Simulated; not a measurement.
## VN (P-6m2): electronic heat capacity and spin susceptibility from the density of states

Theory: DFT PBE, scalar-relativistic, plane waves, PAW.

Cutoff 420 eV; k points 18×18×16 on the computed 2-atom cell (Γ-centred); Gaussian smearing, width 0.10 eV; no spin polarisation.

Relaxed cell: P-6m2, a = 2.740 Å, b = 2.740 Å, c = 2.646 Å, α = 90.00°, β = 90.00°, γ = 120.00°, 2 atoms in the primitive cell. This form isn't the usual stable structure of the compound.

The density of states at the Fermi level is 0.246 states/eV in the cell of 2 atoms (1 formula unit; both spins, tetrahedra on a 27×27×24 mesh).

What Sommerfeld coefficient and Pauli susceptibility does this give?

Per formula unit N(E_F) = 0.246 states/eV. γ = (π²/3) k_B² N(E_F) N_A = 2.357 mJ/(mol K²) per state/eV, so γ = 0.6 mJ/(mol K²), a mole of formula units. χ_P = μ_B² N(E_F) N_A = 3.23×10⁻⁵ emu/mol per state/eV gives 0.8×10⁻⁵ emu/mol. This is the bare band result: a measured γ of the same phase is as a rule larger by a factor 1 + λ from phonons and spin fluctuations, the spin part of χ is larger by the Stoner factor, and a measured χ also holds orbital and core terms. N(E_F) at one energy is sensitive to the mesh where the density of states has sharp peaks.

A ferromagnetic start lost its moments in a first run, so spin was left out; other magnetic orders weren't tried.

Cost: 1 run of about 0.47 core-minutes, on Arm Neoverse V2 (shared hosts).